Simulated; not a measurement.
# MgS3 (Pmm2): notebook

The runs below take MgS3 through band structure, single point, equation of state, with LDA.

Everything below comes from runs of the program. Logs are shortened: lines on timing, memory, paths and dates and some standing lists are left out, and cuts for length are marked.

### Step 1. The crystal as given

Symmetry: Pmm2, No. 25, orthorhombic system. Conventional cell: a = 4.231 Å, b = 4.830 Å, c = 3.664 Å, α = 90.00°, β = 90.00°, γ = 90.00°. Around S (site symmetry mm2) lie 2 S at 2.44 Å and 2 Mg at 2.69 Å. Around S (site symmetry mm2) lie 2 S at 2.25 Å and 2 Mg at 2.56 Å. Around S (site symmetry mm2) lie 4 S at 2.25 to 2.44 Å. Around Mg (site symmetry mm2) lie 6 S at 2.56 to 2.91 Å.

The cell comes from a database or a generator and needn't be the stable form of this composition.

### Step 2. Band structure, LDA

Contents of input.yaml:

```yaml
crystal:
  lattice:
    - [4.23063406, 0.0, 0.0]
    - [0.0, 4.83044563, 0.0]
    - [0.0, 0.0, 3.66443496]
  atoms:
    - { symbol: S, position: [0.5, 0.5, 0.65472022] }
    - { symbol: S, position: [0.0, 0.0, 0.34525177] }
    - { symbol: S, position: [0.5, 0.0, 0.55686382] }
    - { symbol: Mg, position: [0.0, 0.5, 0.10983519] }
hamiltonian:
  xc: lda
  pseudopotentials: { kind: paw }
kpoints:
  mp_grid: { grid: [6, 6, 7] }
  band_path:
    path:
      - [[0.0, 0.0, 0.0], [0.0, 0.0, 0.5], [0.5, 0.0, 0.5], [0.5, 0.0, 0.0], [0.0, 0.0, 0.0], [0.0, 0.5, 0.0], [0.0, 0.5, 0.5], [0.5, 0.5, 0.5], [0.5, 0.5, 0.0], [0.0, 0.5, 0.0]]
      - [[0.5, 0.0, 0.0], [0.5, 0.5, 0.0]]
      - [[0.0, 0.5, 0.5], [0.0, 0.0, 0.5]]
      - [[0.5, 0.0, 0.5], [0.5, 0.5, 0.5]]
    npoints: 14
scf:
  occupations: { method: fermi_dirac, width: 0.05 }
  n_extra_bands: 10
output:
  forces: true
  stress: true
  eigenvalues: true
  fatbands: true
```

Potentials or basis: built-in PAW.

Run with:

```bash
dft run input.yaml --threads 2 --pin off --max-ram 5632MiB --backend cpu --events-out ev --progress --plain --runs-dir out
```

The log of the run:

```text
Warning: RAYON_NUM_THREADS=2 ignored (pool sized by the plan → 2); use --threads N
scf.n_extra_bands = 10 over 14 filled bands (N_el = 28.0): the run solves 24 bands
Engine: dft, aarch64-unknown-linux-gnu
Pseudopotentials: kind: paw
Pseudopotential: S, paw, valence charge 6, recommended cutoff 420 eV (normal), S.paw
Pseudopotential: Mg, paw, valence charge 10, recommended cutoff 420 eV (normal), Mg.paw
Functional definition: SPW92
  exchange = slater_x
  correlation = pw_c
Crystal: 4 atoms, lattice volume = 74.886 Å³
Basis set: ecut = 420 eV, 1487 PW (Γ)
Bands: 24, of which v1, the nominal top of the filled ones, is band 14 counted from 1 (13 counted from 0)
Symmetry: 4 space group operations
Space group: Pmm2 (ITA 25), of the structure as read, at distance tolerance 4.2e-5 Å
k-points: 64 of 252 (time reversal used)
Non-local potential: S, projectors of the file, l = 0: 2, l = 1: 2, l = 2: 2
Non-local potential: Mg, projectors of the file, l = 0: 3, l = 1: 2, l = 2: 1
PAW form: soft (Blöchl's): semilocal exchange-correlation on the pseudo side does not see the compensation charge
PAW frozen core: S, regenerated for the run's functional, and the local potential with it (the file was generated under x = pbe(κ = 0.804, μ = 0.2195149727645171), c = pbe(β = 0.06672455060314922))
PAW frozen core: Mg, regenerated for the run's functional, and the local potential with it (the file was generated under x = pbe(κ = 0.804, μ = 0.2195149727645171), c = pbe(β = 0.06672455060314922))
PAW one-centre angular grid: S, 110 points (default); XC on 64 Gauss nodes
PAW one-centre angular grid: Mg, 110 points (default); XC on 64 Gauss nodes
Initial density: superposition of atomic densities (neutral atoms: chi_scale 0, normalization atom), corrected by the library's trained network
Initial wavefunctions: pseudopotential atomic-orbital guess
Functional: x = slater, c = lda
SCF iter   1: F=—  HF=-4512.390121 eV  |F-HF|=—  |Δ(HF+E_count)|=         —  Δρ=6.13e-3  dr2=2.26e-2  ethr=1.77e-3  ⟨swp⟩=6.7  Hψ=7801  notcnv=0  defer=65
preconditioner: auto → Resta (q_TF=auto, 2.316 Å⁻¹)  ε∞=3.4  [insulator: Δε(μ)=1.235 eV  Ē_g=12.400 eV  σ=0.050 eV  W_gap=1.00  n_scr=18 (ndim 8)  ℏωp=19.2 eV  f_vac=0.000  D(μ)=0.00/eV (n_scr^D=0)  ε∞_Penn≈3.4]
SCF iter   2: F=—  HF=-4512.382667 eV  |F-HF|=—  |Δ(HF+E_count)|=   7.45e-3  Δρ=3.08e-3  dr2=6.06e-3  ethr=8.07e-5  ⟨swp⟩=1.4  Hψ=2180  notcnv=0  defer=164
SCF iter   3: F=—  HF=-4512.380905 eV  |F-HF|=—  |Δ(HF+E_count)|=   1.76e-3  Δρ=4.81e-4  dr2=1.49e-4  ethr=2.17e-5  ⟨swp⟩=2.2  Hψ=2240  notcnv=0  defer=164
SCF iter   4: F=—  HF=-4512.380889 eV  |F-HF|=—  |Δ(HF+E_count)|=   1.52e-5  Δρ=9.18e-5  dr2=6.00e-6  ethr=5.33e-7  ⟨swp⟩=2.1  Hψ=1666  notcnv=0  defer=164
SCF iter   5: F=—  HF=-4512.380889 eV  |F-HF|=—  |Δ(HF+E_count)|=   8.01e-7  Δρ=2.54e-5  dr2=4.49e-7  ethr=2.14e-8  ⟨swp⟩=2.4  Hψ=1832  notcnv=0  defer=164
SCF iter   6: F=-4512.380889 eV  HF=-4512.380889 eV  |F-HF|=7.96e-10  |Δ(HF+E_count)|=   6.50e-8  Δρ=5.48e-6  dr2=1.96e-8  ethr=3.57e-10  ⟨swp⟩=8.9  Hψ=7226  notcnv=0
SCF 1 converged in 6 iterations: F = -4512.380889 eV  dr2 = 1.96e-8
NSCF: frozen V_eff on 172 k-points
SCF converged after 6 iterations
Free energy (F): -4512.380889 eV
Harris-Foulkes:  -4512.380889 eV  (|F-HF|=7.96e-10)
Internal energy: -4512.380889 eV  (E = F + TS)
E sigma→0 (E₀):  -4512.380889 eV
Entropy (-TS):   -0.000000 eV (-0.000 meV/atom)
Fermi energy:    7.305315 eV
--- Per-component energies (eV) ---
  E_band       = -344.243744
  E_kinetic    = 396.036122
  E_local      = -1947.527796  (includes V_loc(G=0)·N_el)
  E_nonlocal   = 186.090991
  E_hartree    = 684.090266
  E_xc         = -317.576464
  E_vxc        = -300.662889  (∫ρ·V_xc dr)
  E_paw        = -1977.999582  (= ΣΔE_a)
  E_vpaw       = -46.362047  (= ΣTr[D̂ρ^β])
  E_aug_tail   = 0.000005  (compensation charges beyond the density's cutoff)
  E_ewald      = -1536.104502
  E_core_change = 0.610072  (= ΣΔE_core)
  E_smearing   = -0.000000  (= −TS)
  E_closure    = 0.000000  (closes the sum)
  Σ components = -4512.380889   (vs F -4512.380889, Δ=0.00e0)
--- Forces (eV/Å), atoms counted from 1 ---
  atom   1  S      0.00000000     0.00000000     0.01876905
  atom   2  S      0.00000000     0.00000000     0.00702134
  atom   3  S      0.00000000     0.00000000     0.02161441
  atom   4  Mg     0.00000000     0.00000000    -0.04742189
  max |Σ_I F_I| component: 1.71e-5 eV/Å
--- Stress (GPa, compression-positive) ---
       -4.114660       0.000000       0.000000
        0.000000      -3.876683       0.000000
        0.000000       0.000000      -2.616515
  P = ⅓ Tr σ = -3.5360 GPa (-35.360 kbar)
--- Band table (eV; the first three rows and the last of 64) ---
  k-point 0: bands = ["-68.6784", "-36.1171", "-36.1023", "-36.0897", "-9.2771", "-5.4862", "-2.6977", "-0.3903", "-0.2897", "4.1501", "4.4562", "4.4717", "4.8815", "6.4688", "7.9574", "10.6955", "10.7280", "11.3778", "12.0115", "13.5310", "14.8751", "15.5722", "16.0121", "16.3837"]
  k-point 1: bands = ["-68.6784", "-36.1177", "-36.1023", "-36.0897", "-9.1974", "-5.4706", "-2.6907", "-0.3254", "-0.2054", "3.1586", "4.4247", "4.4947", "5.1034", "6.1553", "8.4912", "10.2428", "10.5700", "11.5380", "12.5461", "13.6741", "13.6824", "14.6810", "16.9973", "17.0769"]
  k-point 2: bands = ["-68.6784", "-36.1190", "-36.1021", "-36.0896", "-9.0029", "-5.4585", "-2.6710", "-0.1706", "0.0015", "2.0979", "4.2826", "4.3799", "4.5746", "5.9034", "9.3660", "9.3867", "10.2869", "11.9703", "12.7035", "13.1912", "13.4859", "14.6449", "16.0838", "17.6126"]
  k-point 63: bands = ["-68.6783", "-36.1200", "-36.1025", "-36.0896", "-6.9591", "-6.4985", "-5.8813", "1.5780", "1.7487", "1.8059", "2.4591", "4.0442", "5.7708", "6.0674", "8.5060", "8.6080", "10.0984", "13.4391", "13.9902", "14.0922", "14.2978", "14.9551", "16.7169", "16.8954"]
```

Run time: 19 s. Hardware: 2 threads of Arm Neoverse V1, shared host; peak memory 0.39 GiB.

Results:

| Quantity | Value |
| --- | --- |
| Free energy | -4512.3809 eV |
| Pressure | -3.5 GPa |
| Largest force | 0.047 eV/Å |

Forces on the atoms (eV/Å):
```
S    0.000  0.000  0.019
S    0.000  0.000  0.007
S    0.000  0.000  0.022
Mg   0.000  0.000 -0.047
```

Stress tensor (GPa, compression positive):
```
-4.11  0.00  0.00
 0.00 -3.88  0.00
 0.00  0.00 -2.62
```

Levels at the corners of the path, in eV from the Fermi level:
```csv
point,band 12,band 13,band 14,band 15,band 16,band 17
Γ,-2.83,-2.42,-0.84,0.65,3.39,3.42
X,-3.21,-2.67,-1.83,1.47,2.77,3.10
S,-3.38,-3.23,1.04,1.32,1.36,1.90
Y,-3.58,-1.86,0.99,1.26,3.38,3.44
Γ,-2.83,-2.42,-0.84,0.65,3.39,3.42
Z,-2.59,-2.44,-1.25,-0.94,3.43,3.50
U,-2.77,-2.54,-1.37,-0.89,1.32,2.12
R,-3.39,-1.53,-1.23,1.21,1.32,2.76
T,-1.94,-1.25,-1.21,0.90,0.97,3.40
Z,-2.59,-2.44,-1.25,-0.94,3.43,3.50
Y,-3.58,-1.86,0.99,1.26,3.38,3.44
T,-1.94,-1.25,-1.21,0.90,0.97,3.40
U,-2.77,-2.54,-1.37,-0.89,1.32,2.12
X,-3.21,-2.67,-1.83,1.47,2.77,3.10
S,-3.38,-3.23,1.04,1.32,1.36,1.90
R,-3.39,-1.53,-1.23,1.21,1.32,2.76
```

Caveat: the PAW data sets come from PBE, with cores solved anew for the run's functional, which leaves a small shift of forces and pressure.

### Step 3. Single point, LDA, 17.60 Å³/atom (volume scaled by 0.94)

Contents of input.yaml:

```yaml
crystal:
  lattice:
    - [4.1442703562, 0.0, 0.0]
    - [0.0, 4.7318374381, 0.0]
    - [0.0, 0.0, 3.5896295831]
  atoms:
    - { symbol: S, position: [0.5, 0.5, 0.65472022] }
    - { symbol: S, position: [0.0, 0.0, 0.34525177] }
    - { symbol: S, position: [0.5, 0.0, 0.55686382] }
    - { symbol: Mg, position: [0.0, 0.5, 0.10983519] }
hamiltonian:
  xc: lda
  pseudopotentials: { kind: paw }
kpoints:
  mp_grid: { grid: [6, 6, 7] }
scf:
  occupations: { method: fermi_dirac, width: 0.05 }
output:
  forces: true
  stress: true
  eigenvalues: true
```

Potentials or basis: built-in PAW.

Run with:

```bash
dft run input.yaml --threads 2 --pin off --max-ram 5632MiB --backend cpu --events-out ev --progress --plain --runs-dir out
```

Run time: 4.3 s. Hardware: 2 threads of Arm Neoverse V1, shared host; peak memory 0.36 GiB.

The run converged. Its results:

| Quantity | Value |
| --- | --- |
| Free energy | -4512.4189 eV |
| Pressure | 1.1 GPa |
| Largest force | 0.182 eV/Å |

Caveat: the PAW data sets come from PBE, with cores solved anew for the run's functional, which leaves a small shift of forces and pressure.

### Step 4. Single point, LDA, 17.97 Å³/atom (volume scaled by 0.96)

input.yaml, as its differences from that of step 3:

```diff
@@ -2,5 +2,5 @@
   lattice:
-    - [4.1442703562, 0.0, 0.0]
-    - [0.0, 4.7318374381, 0.0]
-    - [0.0, 0.0, 3.5896295831]
+    - [4.1734563203, 0.0, 0.0]
+    - [0.0, 4.7651613348, 0.0]
+    - [0.0, 0.0, 3.6149094976]
   atoms:
```

Run with:

```bash
dft run input.yaml --threads 2 --pin off --max-ram 5632MiB --backend cpu --events-out ev --progress --plain --runs-dir out
```

Run time: 4.5 s. Hardware: 2 threads of Arm Neoverse V1, shared host; peak memory 0.36 GiB.

The run converged. Its results:

```yaml
Free_energy: -4512.4208 eV
Pressure: -0.6 GPa
Largest_force: 0.125 eV/Å
```

Caveat: the PAW data sets come from PBE, with cores solved anew for the run's functional, which leaves a small shift of forces and pressure.

### Step 5. Single point, LDA, 18.35 Å³/atom (volume scaled by 0.98)

input.yaml, as its differences from that of step 4:

```diff
@@ -2,5 +2,5 @@
   lattice:
-    - [4.1734563203, 0.0, 0.0]
-    - [0.0, 4.7651613348, 0.0]
-    - [0.0, 0.0, 3.6149094976]
+    - [4.2022396873, 0.0, 0.0]
+    - [0.0, 4.798025555, 0.0]
+    - [0.0, 0.0, 3.6398406957]
   atoms:
```

Run with:

```bash
dft run input.yaml --threads 2 --pin off --max-ram 5632MiB --backend cpu --events-out ev --progress --plain --runs-dir out
```

Run time: 4.6 s. Hardware: 2 threads of Arm Neoverse V1, shared host; peak memory 0.37 GiB.

Results (log left out):

- Free energy: -4512.4076 eV
- Pressure: -2.2 GPa
- Largest force: 0.071 eV/Å

Caveat: the PAW data sets come from PBE, with cores solved anew for the run's functional, which leaves a small shift of forces and pressure.

### Step 6. Single point, LDA, 18.72 Å³/atom

input.yaml, as its differences from that of step 5:

```diff
@@ -2,5 +2,5 @@
   lattice:
-    - [4.2022396873, 0.0, 0.0]
-    - [0.0, 4.798025555, 0.0]
-    - [0.0, 0.0, 3.6398406957]
+    - [4.23063406, 0.0, 0.0]
+    - [0.0, 4.83044563, 0.0]
+    - [0.0, 0.0, 3.66443496]
   atoms:
```

Potentials or basis: built-in PAW.

Run with:

```bash
dft run input.yaml --threads 2 --pin off --max-ram 5632MiB --backend cpu --events-out ev --progress --plain --runs-dir out
```

Run time: 4.7 s. Hardware: 2 threads of Arm Neoverse V1, shared host; peak memory 0.37 GiB.

Results (log left out):

| Item | Value |
| --- | --- |
| Free energy | -4512.3809 eV |
| Pressure | -3.5 GPa |
| Largest force | 0.047 eV/Å |

Caveat: the PAW data sets come from PBE, with cores solved anew for the run's functional, which leaves a small shift of forces and pressure.

### Step 7. Single point, LDA, 19.10 Å³/atom (volume scaled by 1.02)

input.yaml, as its differences from that of step 6:

```diff
@@ -2,5 +2,5 @@
   lattice:
-    - [4.23063406, 0.0, 0.0]
-    - [0.0, 4.83044563, 0.0]
-    - [0.0, 0.0, 3.66443496]
+    - [4.2586523206, 0.0, 0.0]
+    - [0.0, 4.8624362685, 0.0]
+    - [0.0, 0.0, 3.6887034484]
   atoms:
```

Run with:

```bash
dft run input.yaml --threads 2 --pin off --max-ram 5632MiB --backend cpu --events-out ev --progress --plain --runs-dir out
```

Wall time 4.6 s (2 threads of Arm Neoverse V1, shared host); peak memory 0.37 GiB.

Results (log left out):

```yaml
Free_energy: -4512.3419 eV
Pressure: -4.8 GPa
Largest_force: 0.037 eV/Å
```

Caveat: the PAW data sets come from PBE, with cores solved anew for the run's functional, which leaves a small shift of forces and pressure.

### Step 8. Single point, LDA, 19.47 Å³/atom (volume scaled by 1.04)

input.yaml, as its differences from that of step 7:

```diff
@@ -2,5 +2,5 @@
   lattice:
-    - [4.2586523206, 0.0, 0.0]
-    - [0.0, 4.8624362685, 0.0]
-    - [0.0, 0.0, 3.6887034484]
+    - [4.286306682, 0.0, 0.0]
+    - [0.0, 4.8940114147, 0.0]
+    - [0.0, 0.0, 3.7126567394]
   atoms:
```

Run with:

```bash
dft run input.yaml --threads 2 --pin off --max-ram 5632MiB --backend cpu --events-out ev --progress --plain --runs-dir out
```

It took 4.8 s on 2 threads of Arm Neoverse V1, shared host; peak memory 0.37 GiB.

It converged, with:

```yaml
Free_energy: -4512.2920 eV
Pressure: -5.9 GPa
Largest_force: 0.068 eV/Å
```

Caveat: the PAW data sets come from PBE, with cores solved anew for the run's functional, which leaves a small shift of forces and pressure.

### Step 9. Single point, LDA, 19.84 Å³/atom (volume scaled by 1.06)

input.yaml, as its differences from that of step 8:

```diff
@@ -2,5 +2,5 @@
   lattice:
-    - [4.286306682, 0.0, 0.0]
-    - [0.0, 4.8940114147, 0.0]
-    - [0.0, 0.0, 3.7126567394]
+    - [4.3136087346, 0.0, 0.0]
+    - [0.0, 4.9251843024, 0.0]
+    - [0.0, 0.0, 3.7363048721]
   atoms:
```

Potentials or basis: built-in PAW.

Run with:

```bash
dft run input.yaml --threads 2 --pin off --max-ram 5632MiB --backend cpu --events-out ev --progress --plain --runs-dir out
```

Wall time 6.1 s (2 threads of Arm Neoverse V1, shared host); peak memory 0.38 GiB.

The run converged. Its results:

| Property | Result |
| --- | --- |
| Free energy | -4512.2323 eV |
| Pressure | -6.9 GPa |
| Largest force | 0.109 eV/Å |

Caveat: the PAW data sets come from PBE, with cores solved anew for the run's functional, which leaves a small shift of forces and pressure.

### Step 10. Equation of state, LDA

This step only gathers the single runs of the series.

What came out:

```yaml
Equilibrium_volume: 17.83 Å³/atom
Bulk_modulus_at_fixed_shape_and_positions: 80 GPa
Pressure_derivative_of_the_bulk_modulus: 4.1
```

Energy against volume, from the lowest point:
```csv
volume (Å³/atom),energy (meV/atom)
17.598,0.48
17.973,0.00
18.347,3.29
18.721,9.98
19.096,19.71
19.470,32.19
19.845,47.14
```

Caveat: the cell was scaled at fixed shape and fractional positions, which overstates the stiffness of a crystal with free parameters, most of all of layers and chains.
